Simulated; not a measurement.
Take a crystal in which Br has been replaced by F on all its sites, with the cell rescaled by a rough guess (in some cases also distorted within its space group) and nothing relaxed:

```xyz
2
Lattice="2.3823 0.0937 -0.0309 1.3040 3.0475 0.1057 1.1520 0.1744 2.9975" Properties=species:S:1:pos:R:3 pbc="T T T"
H     2.3515    0.0138    0.0439
F     2.4849    3.1702    0.0602
```

All numbers below come from DFT PBE, scalar-relativistic, plane waves, PAW.

Settings: cutoff 420 eV, Γ-centred mesh 12×8×8 on the computed 2-atom cell, Gaussian smearing of 0.02 eV; no spin polarisation.

Problem. What pressure does the cell carry?

Solution. The pressure is -7.9 GPa (positive in compression), so the cell would contract.

Problem. Is it a metal on this mesh?

Solution. No: the gap is 7.02 eV, the least direct gap 7.42 eV.

Problem. What is its energy against the elements in their standard states?

Solution. -1.400 eV/atom at this unrelaxed geometry, with the elements in the same functional.

The cell holds chains, and where no dispersion correction was added their binding is poorly described.

Run times: 3 timed runs behind this (inputs of 2 atoms) needed 3.8 to 6.7 s of wall time each, on one thread (processor not recorded). Among them: PBE single point, 6.7 s. Launch command of the longest: `dft run input.yaml --threads 1 --pin off --max-ram 1331MiB --backend cpu --events-out ev --progress --plain --runs-dir out`. The program was a development build.
